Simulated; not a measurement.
Runs of the program on TiNi. The typed cell holds 4 atoms: a = 2.800 Å, b = 4.171 Å, c = 4.671 Å, α = 90.11°, β = 95.55°, γ = 90.02°. The cell is a database's computed one.

```tsv
task	level	cutoff (eV)	basis error allowed	pressure (GPa)	moment (μB)	largest force (eV/Å)
band structure	LDA	271	0.002 eV/atom	-12.0	0.00	0.33
band structure	r2SCAN	272	0.002 eV/atom	(a)	0.00	0.31
single point	PBEsol	294	0.001 eV/atom	-6.5	0.00	0.26
band structure	PBEsol	272	0.002 eV/atom	-6.5	0.00	0.26
```

Alike in all rows: potentials or basis all-electron LAPW, scalar-relativistic; spin collinear, ferromagnetic start; cell as given; k mesh 10 × 7 × 6; smearing fermi-dirac 0.05 eV.

Question: Fill in the values left out.

Answer: (a) -3.7.

Not every run made on this cell is shown here.

Run times: 4 timed runs behind this (inputs of 4 atoms) needed 88 s to 2.8 min of wall time each, on 4 threads of Arm Neoverse V1 or Arm Neoverse V2. The hosts were shared, so the times are rough. The program was a development build.
